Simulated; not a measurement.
# Structure relaxation of KPb

Theory: DFT PBE, scalar-relativistic, plane waves, PAW.

The start is a database structure of KPb, space group I4_1/acd (No. 142).

The final relaxation ran on this input, with the default PAW datasets:

```yaml
crystal:
  lattice:
    - [-5.8046647583, 5.8046647583, 9.5065629491]
    - [5.8046647583, -5.8046647583, 9.5065629491]
    - [5.8046647583, 5.8046647583, -9.5065629491]
  atoms:
    - { symbol: K, position: [0.125, 0.74374301, 0.11874301] }
    - { symbol: K, position: [0.49374301, 0.875, 0.11874301] }
    - { symbol: K, position: [0.75625699, 0.375, 0.88125699] }
    - { symbol: K, position: [0.625, 0.00625699, 0.88125699] }
    - { symbol: K, position: [0.625, 0.50625699, 0.38125699] }
    - { symbol: K, position: [0.25625699, 0.375, 0.38125699] }
    - { symbol: K, position: [0.99374301, 0.875, 0.61874301] }
    - { symbol: K, position: [0.125, 0.24374301, 0.61874301] }
    - { symbol: K, position: [0.12293047, 0.62293047, 0.74586094] }
    - { symbol: K, position: [0.37293047, 0.12706953, 0.0] }
    - { symbol: K, position: [0.12706953, 0.37293047, 0.0] }
    - { symbol: K, position: [0.87706953, 0.37706953, 0.25413906] }
    - { symbol: K, position: [0.62706953, 0.62706953, 0.75413906] }
    - { symbol: K, position: [0.37706953, 0.12293047, 0.5] }
    - { symbol: K, position: [0.62293047, 0.87706953, 0.5] }
    - { symbol: K, position: [0.87293047, 0.87293047, 0.24586094] }
    - { symbol: Pb, position: [0.57268991, 0.25352508, 0.44292293] }
    - { symbol: Pb, position: [0.37023302, 0.68939785, 0.44292293] }
    - { symbol: Pb, position: [0.24647492, 0.92731009, 0.55707707] }
    - { symbol: Pb, position: [0.67731009, 0.62023302, 0.18083517] }
    - { symbol: Pb, position: [0.43939785, 0.49647492, 0.81916483] }
    - { symbol: Pb, position: [0.00352508, 0.06060215, 0.18083517] }
    - { symbol: Pb, position: [0.87976698, 0.82268991, 0.81916483] }
    - { symbol: Pb, position: [0.81060215, 0.12976698, 0.55707707] }
    - { symbol: Pb, position: [0.17731009, 0.99647492, 0.05707707] }
    - { symbol: Pb, position: [0.37976698, 0.56060215, 0.05707707] }
    - { symbol: Pb, position: [0.50352508, 0.32268991, 0.94292293] }
    - { symbol: Pb, position: [0.07268991, 0.62976698, 0.31916483] }
    - { symbol: Pb, position: [0.31060215, 0.75352508, 0.68083517] }
    - { symbol: Pb, position: [0.74647492, 0.18939785, 0.31916483] }
    - { symbol: Pb, position: [0.87023302, 0.42731009, 0.68083517] }
    - { symbol: Pb, position: [0.93939785, 0.12023302, 0.94292293] }
basis:
  ecutwfc: 420
kpoints:
  mp_grid: { grid: [6, 6, 6] }
hamiltonian:
  xc: pbe
scf:
  occupations: { method: gaussian, width: 0.02 }
output:
  forces: true
  stress: true
  eigenvalues: true
relax:
  adjacent_minimum: "off"
  f_tol: 0.01
  max_steps: 80
  cell: { stress_tol: 0.05 }
```

Launched as:

```bash
dft run input.yaml --threads 4 --pin off --max-ram 10240MiB --backend cpu --events-out ev --progress --plain --runs-dir out
```

The run took 35 min on 4 threads of Arm Neoverse N1, on a shared host, peak memory 8.4 GiB.

End of the output:

```
SCF converged after 5 iterations
Free energy (F): -215114.959985 eV
Harris-Foulkes:  -215114.959985 eV  (|F-HF|=0.00e0)
Internal energy: -215114.959985 eV  (E = F + TS)
E sigma→0 (E₀):  -215114.959985 eV
Fermi energy:    5.674503 eV
--- Per-component energies (eV) ---
  E_band       = -3338.346103
  E_kinetic    = 8693.880957
  E_local      = -33578.975528  (includes V_loc(G=0)·N_el)
  E_nonlocal   = 5795.308613
  E_hartree    = 13179.970710
  E_xc         = -5677.340787
  E_vxc        = -4737.325231  (∫ρ·V_xc dr)
  E_paw        = -179029.215739  (= ΣΔE_a)
  E_vpaw       = -5871.177072  (= ΣTr[D̂ρ^β])
  E_aug_tail   = 0.000713  (compensation charges beyond the density's cutoff)
  E_ewald      = -24498.588922
  E_smearing   =  0.000000  (= −TS)
  E_closure    = 0.000000  (closes the sum)
  Σ components = -215114.959985   (vs F -215114.959985, Δ=0.00e0)
--- Forces (eV/Å), atoms counted from 1 ---
  atom   1  K      0.00340583     0.00000000     0.00000000
  atom   2  K      0.00000000     0.00340583     0.00000000
  atom   3  K      0.00000000    -0.00340583     0.00000000
  atom   4  K     -0.00340583     0.00000000     0.00000000
  atom   5  K     -0.00340583     0.00000000     0.00000000
  atom   6  K      0.00000000    -0.00340583     0.00000000
  atom   7  K      0.00000000     0.00340583     0.00000000
  atom   8  K      0.00340583     0.00000000     0.00000000
  atom   9  K      0.00256698     0.00256698     0.00000000
  atom  10  K     -0.00256698     0.00256698     0.00000000
  atom  11  K      0.00256698    -0.00256698     0.00000000
  atom  12  K     -0.00256698    -0.00256698     0.00000000
  atom  13  K     -0.00256698    -0.00256698     0.00000000
  atom  14  K      0.00256698    -0.00256698     0.00000000
  atom  15  K     -0.00256698     0.00256698     0.00000000
  atom  16  K      0.00256698     0.00256698     0.00000000
  atom  17  Pb    -0.00178669    -0.00234403    -0.00106368
  atom  18  Pb    -0.00234403    -0.00178669     0.00106368
  atom  19  Pb     0.00234403     0.00178669     0.00106368
  atom  20  Pb    -0.00178669     0.00234403     0.00106368
  atom  21  Pb     0.00178669    -0.00234403     0.00106368
  atom  22  Pb     0.00234403    -0.00178669    -0.00106368
  atom  23  Pb    -0.00234403     0.00178669    -0.00106368
  atom  24  Pb     0.00178669     0.00234403    -0.00106368
  atom  25  Pb     0.00178669     0.00234403     0.00106368
  atom  26  Pb     0.00234403     0.00178669    -0.00106368
  atom  27  Pb    -0.00234403    -0.00178669    -0.00106368
  atom  28  Pb     0.00178669    -0.00234403    -0.00106368
  atom  29  Pb    -0.00178669     0.00234403    -0.00106368
  atom  30  Pb    -0.00234403     0.00178669     0.00106368
  atom  31  Pb     0.00234403    -0.00178669     0.00106368
  atom  32  Pb    -0.00178669    -0.00234403     0.00106368
  max |Σ_I F_I| component: 1.21e-17 eV/Å
--- Stress (GPa, compression-positive) ---
        0.010930       0.000000       0.000000
        0.000000       0.010930       0.000000
        0.000000       0.000000      -0.009205
  P = ⅓ Tr σ = 0.0042 GPa (0.042 kbar)
--- Relaxed structure (4 steps of the walk, 4 accepted, 1 SCFs on fresh bases) ---
  F+E_penalty+E_count = -215114.95998508 eV   max|allowed force component| = 3.406e-3 eV/Å   (the final SCF, on the basis selected at the relaxed cell)
  cell:  # Å, volume = 1331.1284 Å³
    - [-5.874833, 5.874833, 9.642041]
    - [5.874833, -5.874833, 9.642041]
    - [5.874833, 5.874833, -9.642041]
  atoms:
    - { symbol: K, position: [0.125, 0.745778, 0.120778] }
    - { symbol: K, position: [0.495778, 0.875000, 0.120778] }
    - { symbol: K, position: [0.754222, 0.375, 0.879222] }
    - { symbol: K, position: [0.625, 0.004222, 0.879222] }
    - { symbol: K, position: [0.625, 0.504222, 0.379222] }
    - { symbol: K, position: [0.254222, 0.375, 0.379222] }
    - { symbol: K, position: [0.995778, 0.875000, 0.620778] }
    - { symbol: K, position: [0.125000, 0.245778, 0.620778] }
    - { symbol: K, position: [0.123852, 0.623852, 0.747704] }
    - { symbol: K, position: [0.373852, 0.126148, 0.0] }
    - { symbol: K, position: [0.126148, 0.373852, 0.0] }
    - { symbol: K, position: [0.876148, 0.376148, 0.252296] }
    - { symbol: K, position: [0.626148, 0.626148, 0.752296] }
    - { symbol: K, position: [0.376148, 0.123852, 0.500000] }
    - { symbol: K, position: [0.623852, 0.876148, 0.500000] }
    - { symbol: K, position: [0.873852, 0.873852, 0.247704] }
    - { symbol: Pb, position: [0.571788, 0.252431, 0.441462] }
    - { symbol: Pb, position: [0.369674, 0.689031, 0.441462] }
    - { symbol: Pb, position: [0.247569, 0.928212, 0.558538] }
    - { symbol: Pb, position: [0.678212, 0.619674, 0.180643] }
    - { symbol: Pb, position: [0.439031, 0.497569, 0.819357] }
    - { symbol: Pb, position: [0.002431, 0.060969, 0.180643] }
    - { symbol: Pb, position: [0.880326, 0.821788, 0.819357] }
    - { symbol: Pb, position: [0.810969, 0.130326, 0.558538] }
    - { symbol: Pb, position: [0.178212, 0.997569, 0.058538] }
    - { symbol: Pb, position: [0.380326, 0.560969, 0.058538] }
    - { symbol: Pb, position: [0.502431, 0.321788, 0.941462] }
    - { symbol: Pb, position: [0.071788, 0.630326, 0.319357] }
    - { symbol: Pb, position: [0.310969, 0.752431, 0.680643] }
    - { symbol: Pb, position: [0.747569, 0.189031, 0.319357] }
    - { symbol: Pb, position: [0.869674, 0.428212, 0.680643] }
    - { symbol: Pb, position: [0.939031, 0.119674, 0.941462] }
```

Total energies depend on the potentials used, so only differences within one code and one set of settings carry meaning.

The result has space group I4_1/acd (No. 142). K on Wyckoff site e (8 atoms of the primitive cell) is coordinated by 8 Pb at 3.87–3.94 Å and 4 K at 4.05–4.10 Å; K on Wyckoff site f (8 atoms of the primitive cell) is coordinated by 6 Pb at 3.76–3.88 Å and 5 K at 4.05–4.12 Å; around Pb lie 3 Pb at 3.16–3.18 Å.

Against the elements it lies at -0.244 eV/atom. The zero of energy is the elements' standard structures at the same level; no fitted shifts are applied.

Spin–orbit coupling is left out.

A structure relaxed within its symmetry needn't be a true minimum.